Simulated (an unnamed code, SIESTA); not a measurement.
This is a calculation of Mg3Sb2 for SIESTA 5.4.2. 

The input Mg3Sb2.fdf:

```
SystemName                      Mg3Sb2
SystemLabel                     Mg3Sb2
NumberOfSpecies                 2
NumberOfAtoms                   5
%block ChemicalSpeciesLabel
  1  51 Sb
  2  12 Mg
%endblock ChemicalSpeciesLabel

LatticeConstant                 1.0 Ang
%block LatticeVectors
     4.5820000000     0.0000000000     0.0000000000
    -2.2910000000     3.9681284001     0.0000000000
     0.0000000000     0.0000000000     7.2440000000
%endblock LatticeVectors
AtomicCoordinatesFormat         Fractional
%block AtomicCoordinatesAndAtomicSpecies
     0.6666666667     0.3333333333     0.7650000000  1  Sb
     0.3333333333     0.6666666667     0.2350000000  1  Sb
     0.0000000000     0.0000000000     0.0000000000  2  Mg
     0.6666666667     0.3333333333     0.3700000000  2  Mg
     0.3333333333     0.6666666667     0.6300000000  2  Mg
%endblock AtomicCoordinatesAndAtomicSpecies

%block kgrid.MonkhorstPack
    7   0   0  0.0
    0   7   0  0.0
    0   0   4  0.0
%endblock kgrid.MonkhorstPack
XC.Functional                   GGA
XC.Authors                      PBE
PAO.BasisSize                   DZP
PAO.EnergyShift                 0.003 Ry
Mesh.Cutoff                     800 Ry
OccupationFunction              FD
ElectronicTemperature           0.05 eV
MaxSCFIterations                120
SCF.MustConverge                false
SCF.Mixer.Method                Pulay
SCF.Mixer.Weight                0.25
SCF.Mixer.History               8
SCF.DM.Tolerance                5.0e-05
SCF.H.Tolerance                 1.0e-03 eV
WriteForces                     true
Charge.Mulliken                 end
Charge.Hirshfeld                end
Charge.Voronoi                  end
SaveRho                         true
SaveElectrostaticPotential      true
%block PAO.Basis
  Sb 4
  n=5 0 2
    5.984 0.000
  n=5 1 2
    7.890 0.000
  n=4 2 2
    3.483 0.000
  n=5 2 1
    7.890
  Mg 4
  n=2 0 2
    2.604 0.000
  n=3 0 2
    8.245 0.000
  n=2 1 2
    2.943 0.000
  n=3 1 1
    8.245
%endblock PAO.Basis
```

Potentials or basis: PseudoDojo 0.4 standard (PBE files), converted to PSML, two zetas on semicore shells, DZP (energy shift 0.003 Ry; two zetas on semicore shells).

Run with:

```console
$ siesta Mg3Sb2.fdf > Mg3Sb2.out 2>&1
```

Task: What does the same run look like in the unnamed code? Potentials or basis there: all-electron LAPW, scalar-relativistic.

Result: As run (cutoffs and basis follow the program's own potentials, and thresholds, step limits or extra output files can differ):

Contents of input.yaml:

```yaml
crystal:
  lattice:
    - [4.582, 0.0, 0.0]
    - [-2.291, 3.9681284001, 0.0]
    - [0.0, 0.0, 7.244]
  atoms:
    - { symbol: Sb, position: [0.6666666667, 0.3333333333, 0.765] }
    - { symbol: Sb, position: [0.3333333333, 0.6666666667, 0.235] }
    - { symbol: Mg, position: [0.0, 0.0, 0.0] }
    - { symbol: Mg, position: [0.6666666667, 0.3333333333, 0.37] }
    - { symbol: Mg, position: [0.3333333333, 0.6666666667, 0.63] }
kpoints:
  mp_grid: { grid: [7, 7, 4] }
scf:
  occupations: { method: fermi_dirac, width: 0.05 }
hamiltonian:
  xc: pbe
  pseudopotentials: { kind: all_electron, lapw: { basis_error: 0.001 } }
output:
  forces: true
  stress: true
  eigenvalues: true
  populations: true
```

Potentials or basis: all-electron LAPW, scalar-relativistic.

Run with:

```bash
$ dft run input.yaml --threads 4 --pin off --max-ram 12288MiB --backend cpu --events-out ev --progress --plain --runs-dir out
```

Both were run:

|  | SIESTA | unnamed code |
| --- | --- | --- |
| Pressure | 2.3 GPa | 0.9 GPa |

Where the unnamed code's input types no cutoff or centring, it takes its own default and a Γ-centred mesh.

Pressure is positive in compression.

Wall-clock with 5 atoms in the input: PBE single point in the unnamed code, 8.2 s on 4 threads of Intel Xeon Platinum 8259CL (Skylake/Cascade Lake). The hosts were shared with other jobs. The unnamed code was a development build.
